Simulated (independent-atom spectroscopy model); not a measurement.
LaGeAu: X-ray fluorescence

Material: LaGeAu, density 9.647 g/cm³ (from a cell in the Crystallography Open Database). Simulated primary fluorescence of a thick homogeneous sample (Sherman equation, xraylib cascade cross sections); no secondary enhancement or detector response. Only a fixed set of main lines is modelled (Kα, Kβ; from Sc Lℓ, Lη, Lα, Lβ1-4,6,15, Lγ1-3; from Gd Mα and Mβ, which are rough), and Siegbahn partners within 80 eV are merged at their weighted mean. Lines under 1 keV or 0.3 % are left out.

Conditions: 8.048 keV photons, incidence 60°, take-off 40° from the surface.

| energy (keV) | assignment | relative intensity | depth (μm) |
| --- | --- | --- | --- |
| 2.121 | Au Mα1,2 | 8.5 | 0.37 |
| 2.203 | Au Mβ | 5.4 | 0.40 |
| 4.121 | La Lℓ | 3.1 | 0.74 |
| 4.529 | La Lη | 1.4 | 0.89 |
| 4.649 | La Lα1,2 | 100.0 | 0.94 |
| 5.042 | La Lβ1 | 63.3 | 1.1 |
| 5.062 | La Lβ4 | 7.8 | 1.1 |
| 5.143 | La Lβ3 | 12.4 | 1.1 |
| 5.212 | La Lβ6 | 1.1 | 1.2 |
| 5.384 | La Lβ2,15 | 21.3 | 1.2 |
| 5.792 | La Lγ1 | 10.9 | 1.1 |
| 6.069 | La Lγ2,3 | 4.7 | 1.1 |

The depth is the 1/e sampling depth of each line in this geometry.

No peak is listed for Ge: its lines are not excited, lie outside the range or fall under the cut.
